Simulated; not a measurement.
Cu: the effect of target pressure

Cu:

```
CELL_PARAMETERS angstrom
0.00000 1.80750 1.80750
1.80750 0.00000 1.80750
1.80750 1.80750 0.00000
ATOMIC_POSITIONS crystal
Cu 0.00000 0.00000 0.00000
```

Alike in all runs:

| Item | Value |
| --- | --- |
| Program | unnamed code |
| Task | relaxation of cell and atoms |
| Functional | PBEsol |
| Potentials or basis | built-in PAW |
| Cutoff | 420 eV (not typed: the program's choice for these potentials) |
| k mesh | 13 × 13 × 13 |
| Occupations | fermi-dirac, width 0.05 eV |
| Spin | no spin polarisation |

Each run relaxes the cell or the atoms first.

```csv
target pressure,relaxed volume (Å³/atom)
0 GPa,11.31
2 GPa,?
5 GPa,11.00
10 GPa,10.73
20 GPa,10.30
30 GPa,9.94
```

Problem. What does the run with target pressure 2 GPa give?

Solution. Relaxed volume 11.18 Å³/atom.

Worked out: In Murnaghan's law V^(-B') rises as a straight line in P. The other rows fit best with B' = 4.7, V0 = 11.31 Å³/atom and B0 = 169 GPa, which gives 11.18 Å³/atom at 2 GPa, against the run's 11.18.

Caveats: the plane-wave basis is chosen anew once the cell has moved, so the energies of steps on either side of that aren't comparable; the PAW data sets come from PBE, with cores solved anew for the run's functional, which leaves a small shift of forces and pressure; the volume moved by over 15 % (some runs).

Time and hardware: 6 timed runs behind this (PBEsol cell relaxation) needed 2.7 to 4.5 s of wall time each (median 4.2 s), on 2 threads of Arm Neoverse V2. Launch command: `dft run input.yaml --threads 2 --pin off --max-ram 5632MiB --backend cpu --events-out ev --progress --plain --runs-dir out`. The hosts were shared, and the program was a development build.
